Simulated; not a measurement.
# ThCo: competing magnetic orders

Aim: compare arrangements of the moments in a cell of ThCo: parallel, none, and patterns of up and down. Methods of the runs shown: PAW and LAPW. Its runs: parallel moments (PAW and LAPW); no spin polarisation (PAW); moments start +- (PAW and LAPW).

Program: an electronic-structure code. Level of theory: DFT PBE, with the methods named in each step. These are calculated values, not measurements.

## (1) The system as given

The structure is orthorhombic, space group Cmcm (No. 63). Conventional cell: a = 3.740 Å, b = 10.880 Å, c = 4.160 Å, α = 90.00°, β = 90.00°, γ = 90.00°. Th (site symmetry m2m) has 7 Co at 2.85 to 3.05 Å as nearest neighbours. Co (site symmetry m2m) has 2 Co at 2.77 Å and 7 Th at 2.85 to 3.05 Å as nearest neighbours.

Structure file:

```cif
data_structure
_symmetry_space_group_name_H-M 'Cmcm'
_symmetry_Int_Tables_number 63
_cell_length_a 3.7400
_cell_length_b 10.8800
_cell_length_c 4.1600
_cell_angle_alpha 90.000
_cell_angle_beta 90.000
_cell_angle_gamma 90.000
_cell_volume 169.28
loop_
_atom_site_label
_atom_site_type_symbol
_atom_site_symmetry_multiplicity
_atom_site_Wyckoff_symbol
_atom_site_fract_x
_atom_site_fract_y
_atom_site_fract_z
_atom_site_occupancy
Th1 Th 4 c 0.50000 0.63600 0.25000 1
Co1 Co 4 c 0.50000 0.91600 0.25000 1
```

The file gives the conventional cell by its symmetry; the runs use the cell typed in the input.

In patterns such as +-, the signs follow the magnetic atoms in the order of the input.

Atoms are numbered in the order of the input: Th1, Th2, Co3, Co4.

## (2) Parallel moments, PAW

File input.yaml:

```yaml
crystal:
  lattice:
    - [1.87, -5.44, 0.0]
    - [1.87, 5.44, 0.0]
    - [0.0, 0.0, 4.16]
  atoms:
    - { symbol: Th, position: [0.864, 0.136, 0.25] }
    - { symbol: Th, position: [0.136, 0.864, 0.75] }
    - { symbol: Co, position: [0.584, 0.416, 0.25], spin: 2.0 }
    - { symbol: Co, position: [0.416, 0.584, 0.75], spin: 2.0 }
magnetization:
  spin_polarized: true
kpoints:
  mp_grid: { grid: [8, 8, 7] }
scf:
  occupations: { method: fermi_dirac, width: 0.05 }
  lower_state_search: "off"
hamiltonian:
  xc: pbe
  pseudopotentials: { kind: paw }
output:
  forces: true
  stress: true
  eigenvalues: true
  populations: true
```

On the command line:

```bash
$ dft run input.yaml --threads 2 --pin off --max-ram 6144MiB --backend cpu --events-out ev --progress --plain --runs-dir out
```

Standard output, shortened:

```text
Th: projections on atomic orbitals take those of the free atom [Xe 4f14 5d10] 5f0 6s2 6p6 6d2 7s2, of charge +0.00 (hamiltonian.pseudopotentials.projection_atoms); the dataset's partial waves leave at most 9.8e-5 of an orbital's norm unspanned inside its sphere
[...]
Pseudopotentials: kind: paw
Pseudopotential: Th, paw, valence charge 12, recommended cutoff 420 eV (normal)
Pseudopotential: Co, paw, valence charge 17, recommended cutoff 420 eV (normal)
Functional definition: PBE
[...]
Crystal: 4 atoms, lattice volume = 84.638 Å³
Basis set: ecut = 420 eV, 1649 PW (Γ), exchange–correlation on 80×80×60 points (8 copies of the dense FFT grid, shifted against one another)
Bands: 38, of which v1, the nominal top of the filled ones, is band 29 counted from 1 (28 counted from 0)
Symmetry: 8 space group operations
Space group: Cmcm (ITA 63), of the structure as read, at distance tolerance 4.4e-5 Å
Magnetic group: BNS 63.457 (UNI 555), of the structure as read, at distance tolerance 4.4e-5 Å
k-points: 84 of 448
[...]
Starting moments: Σ|m| = 4 μB on 2 of 4 sites
[...]
SCF iter   1: F=—  HF=-36723.968574 eV  |F-HF|=—  |Δ(HF+E_count)|=         —  Δρ=2.01e-1 (↑2.88e-2 ↓2.01e-1)  dr2=4.14e1  dr2_m=7.87e0  M=0.553 μB ∫|m|=1.126 μB  β_m=0.30  ethr=3.10e-3  ⟨swp⟩=6.7  Hψ=25824  notcnv=0
[...]
spin=Collinear: Kerker preconditioning applied to the charge; magnetization (m = ρ↑ − ρ↓) channel mixes plain (no charge-response kernel on spin).
[...]
WARN: the starting moments were not kept: the SCF closed with an absolute magnetisation of 1.9e-5 μB, where they sum to 4 μB in size (2 sites). That is at most 0.1 of that sum. Measured as dr2_m measures the in/out step, that magnetisation stands 6.4e-11 eV from none, at or under the [...]
SCF converged after 21 iterations
Magnetization: 0.0000 μB (29.0000 up, 29.0000 down)
Absolute magnetization: 0.0000 μB (∫|ρ↑−ρ↓|, with the PAW one-centre terms)
Spin contamination: 0.0000 ħ² per cell (⟨S²⟩ above its minimum at these occupations)
Per-site moments (μB) at R_I (Å): [(9.701055284541835e-7, 1.1771353991792959), (9.70105528373542e-7, 1.1771353991792959), (-2.0856821445528904e-6, 1.1422153353269253), (-2.0856821444453956e-6, 1.1422153353269253)]
Free energy (F): -36720.930969 eV
[...]
E sigma→0 (E₀):  -36720.916768 eV
Entropy (-TS):   -0.028401 eV (-7.100 meV/atom)
Fermi energy:    16.584406 eV
[...]
--- Forces (eV/Å), atoms counted from 1 ---
  atom   1  Th     0.00000000    -0.28640708     0.00000000
  atom   2  Th     0.00000000     0.28640708     0.00000000
  atom   3  Co     0.00000000    -0.38303918     0.00000000
  atom   4  Co     0.00000000     0.38303918     0.00000000
[...]
--- Stress (GPa, compression-positive) ---
       -2.288386       0.000000       0.000000
        0.000000      -1.428215       0.000000
        0.000000       0.000000      -2.815022
  P = ⅓ Tr σ = -2.1772 GPa (-21.772 kbar)
--- Band table (eV; the first three rows and the last of 168) ---
[...]
--- Löwdin populations: 4 sites ---
  site symbol       q [e]    m [muB]
     0     Th     12.2300     0.0000
     1     Th     12.2300     0.0000
     2     Co     16.6489    -0.0000
     3     Co     16.6489    -0.0000
  spilling = 0.004174 (of n_electrons = 58.000000)
```

Run time: 39 s. Hardware: 2 threads of Arm Neoverse V1, shared host; peak memory 0.67 GiB.

In short: total moment 0.00 μB; site moments Th1 0.00, Th2 0.00, Co3 0.00, Co4 0.00 μB; pressure -2.18 GPa; no gap.

## (3) Parallel moments, LAPW

Changes to input.yaml since step 2:

```diff
@@ -19,3 +19,3 @@
   xc: pbe
-  pseudopotentials: { kind: paw }
+  pseudopotentials: { kind: all_electron, lapw: { basis_error: 0.001 } }
 output:
```

On the command line:

```bash
$ dft run input.yaml --threads 2 --pin off --max-ram 6144MiB --backend cpu --events-out ev --progress --plain --runs-dir out
```

Standard output, shortened:

```text
Th: projections on atomic orbitals take those of the free atom 1s2 2s2 2p6 3s2 3p6 3d10 4s2 4p6 4d10 4f14 5s2 5p6 5d10 5f0 6s2 6p6 6d2 7s2, of charge +0.00 (hamiltonian.pseudopotentials.projection_atoms)
Co: projections on atomic orbitals take those of the free atom 1s2 2s2 2p6 3s2 3p6 3d7 4s2, of charge +0.00 (hamiltonian.pseudopotentials.projection_atoms)
LAPW: plane waves up to 7.931 Å⁻¹, error target 1.0e-3 eV per atom; small_component_spin mean_spin; Co in spheres of 1.385 Å, 17 of its electrons in bands, Dirac shells []; Th in spheres of 1.402 Å, 44 of its electrons in bands, Dirac shells []
[...]
Pseudopotentials: kind: all_electron
Pseudopotential: Th, LAPW, valence charge 44, Koelling and Harmon's equation, gaussian nucleus
Pseudopotential: Co, LAPW, valence charge 17, Koelling and Harmon's equation, gaussian nucleus
[... 1 set-up line as earlier in the session ...]
[...]
Crystal: 4 atoms, lattice volume = 84.638 Å³
Basis set: ecut = 239.64952377589785 eV, 723 PW (Γ), FFT grids on a1+a2, a2, a3, exchange–correlation at level 2
[...]
WARN: the starting moments were not kept: the SCF closed with an absolute magnetisation of 5.8e-6 μB, where they sum to 4 μB in size (2 sites). That is at most 0.1 of that sum. Measured as dr2_m measures the in/out step, that magnetisation stands 7.9e-13 eV from none, at or under the [...]
Per-site moments (μB) at R_I (Å): [(-5.401602720667142e-7, 1.402021953722278), (-5.401602720667142e-7, 1.402021953722278), (1.0883572691966492e-6, 1.3845034161292005), (1.0883572691966492e-6, 1.3845034161292005)]
Free energy (F): -1514442.040072 eV
[...]
E sigma→0 (E₀):  -1514442.025883 eV
Entropy (-TS):   -0.028378 eV (-7.094 meV/atom)
Fermi energy:    20.781757 eV
[...]
--- Forces (eV/Å), atoms counted from 1 ---
  atom   1  Th     0.00000000    -0.28847444     0.00000000
  atom   2  Th     0.00000000     0.28847444     0.00000000
  atom   3  Co     0.00000000    -0.38095221     0.00000000
  atom   4  Co     0.00000000     0.38095221     0.00000000
[...]
--- Stress (GPa, compression-positive) ---
       -2.276634       0.000000       0.000000
        0.000000      -1.414251       0.000000
        0.000000       0.000000      -2.806409
  P = ⅓ Tr σ = -2.1658 GPa (-21.658 kbar)
--- Band table (eV; the first three rows and the last of 168) ---
[...]
--- Löwdin populations: 4 sites ---
  site symbol       q [e]    m [muB]
     0     Th     90.2827    -0.0000
     1     Th     90.2827    -0.0000
     2     Co     26.5998     0.0000
     3     Co     26.5998     0.0000
  spilling = 0.001004 (of n_electrons = 234.000000)
```

Wall time 4.3 min (2 threads of Arm Neoverse V1, shared host); peak memory 1.6 GiB.

Read from it: total moment 0.00 μB; site moments Th1 0.00, Th2 0.00, Co3 0.00, Co4 0.00 μB; pressure -2.17 GPa; no gap.

## (4) No spin polarisation, PAW

File input.yaml:

```yaml
crystal:
  lattice:
    - [1.87, -5.44, 0.0]
    - [1.87, 5.44, 0.0]
    - [0.0, 0.0, 4.16]
  atoms:
    - { symbol: Th, position: [0.864, 0.136, 0.25] }
    - { symbol: Th, position: [0.136, 0.864, 0.75] }
    - { symbol: Co, position: [0.584, 0.416, 0.25] }
    - { symbol: Co, position: [0.416, 0.584, 0.75] }
kpoints:
  mp_grid: { grid: [8, 8, 7] }
scf:
  occupations: { method: fermi_dirac, width: 0.05 }
  lower_state_search: "off"
hamiltonian:
  xc: pbe
  pseudopotentials: { kind: paw }
output:
  forces: true
  stress: true
  eigenvalues: true
  write_density: true
  write_potential: true
  elf: true
  volumetric_format: npy
```

On the command line:

```bash
$ dft run input.yaml --threads 2 --pin off --max-ram 6144MiB --backend cpu --events-out ev --progress --plain --runs-dir out
```

Standard output, shortened:

```text
[...]
[... 4 set-up lines as earlier in the session ...]
[...]
Crystal: 4 atoms, lattice volume = 84.638 Å³
Basis set: ecut = 420 eV, 1649 PW (Γ), exchange–correlation on 80×80×60 points (8 copies of the dense FFT grid, shifted against one another)
Bands: 35, of which v1, the nominal top of the filled ones, is band 29 counted from 1 (28 counted from 0)
[... 2 set-up lines as earlier in the session ...]
k-points: 84 of 448
[...]
SCF iter   1: F=—  HF=-36720.932947 eV  |F-HF|=—  |Δ(HF+E_count)|=         —  Δρ=9.06e-3  dr2=7.39e-2  ethr=1.77e-3  ⟨swp⟩=6.3  Hψ=12082  notcnv=0
[...]
SCF iter   7: F=-36720.930969 eV  HF=-36720.930969 eV  |F-HF|=2.64e-8  |Δ(HF+E_count)|=   1.62e-7  Δρ=8.16e-6  dr2=4.20e-8  ethr=1.72e-10  ⟨swp⟩=10.8  Hψ=23263  notcnv=0
[...]
SCF converged after 7 iterations
Free energy (F): -36720.930969 eV
[...]
E sigma→0 (E₀):  -36720.916768 eV
Entropy (-TS):   -0.028401 eV (-7.100 meV/atom)
Fermi energy:    16.584366 eV
[...]
--- Forces (eV/Å), atoms counted from 1 ---
  atom   1  Th     0.00000000    -0.28631472     0.00000000
  atom   2  Th     0.00000000     0.28631472     0.00000000
  atom   3  Co     0.00000000    -0.38311221     0.00000000
  atom   4  Co     0.00000000     0.38311221     0.00000000
[...]
--- Stress (GPa, compression-positive) ---
       -2.288246       0.000000       0.000000
        0.000000      -1.427965       0.000000
        0.000000       0.000000      -2.815017
  P = ⅓ Tr σ = -2.1771 GPa (-21.771 kbar)
--- Band table (eV; the first three rows and the last of 84) ---
[...]
```

It took 10 s on 2 threads of Arm Neoverse V1, shared host; peak memory 0.51 GiB.

Read from it: pressure -2.18 GPa; no gap.

The fields are shown in the conventional cell of this run's space group, carried over from its grid by interpolation.

Density in a lattice plane of the grid's cell (edges 10.88 and 4.16 Å, at 0.000 of the third edge), which holds Th and Co.

Ten even steps from ' ' (0.08 e/Å³) to '@' (51.32 e/Å³):
```
                            ..                  
                          ::@@::                
                            ..                  
                                                
                    ..                          
                  ::@@::                        
                    ..                          
                                                
```
Columns run along the first of these edges and rows up along the second, over one cell in 24 and 8 even steps from the bottom left corner. Atoms in the plane (fractional): Th at (0.14, 0.25), Th at (0.86, 0.75), Co at (0.42, 0.25), Co at (0.58, 0.75).

ELF in the same plane.

Ten even steps from ' ' (0.02) to '@' (0.98):
```
..............::--------..::++::::----##**++##==
..::--::::::........::::..**@@##..--==##    ++##
..............::--------..::++::::----##**++##==
  ..==****::..====::..::--::..::====..::****==..
..==##++**##----::::++::..--------::............
..##++    ##==--..##@@**..::::........::::::--::
..==##++**##----::::++::..--------::............
  ..==****::..====::..::--::..::====..::****==..
```
Columns run along the first of these edges and rows up along the second, over one cell in 24 and 8 even steps from the bottom left corner. Atoms in the plane (fractional): Th at (0.14, 0.25), Th at (0.86, 0.75), Co at (0.42, 0.25), Co at (0.58, 0.75).

Both are smooth fields of the valence electrons: close to the nuclei they are not physical.

Outside the cores ELF peaks at 0.53 beside Co, off the lines to its neighbours, 1.5 Å from Co.

[end of part 1 of 2]
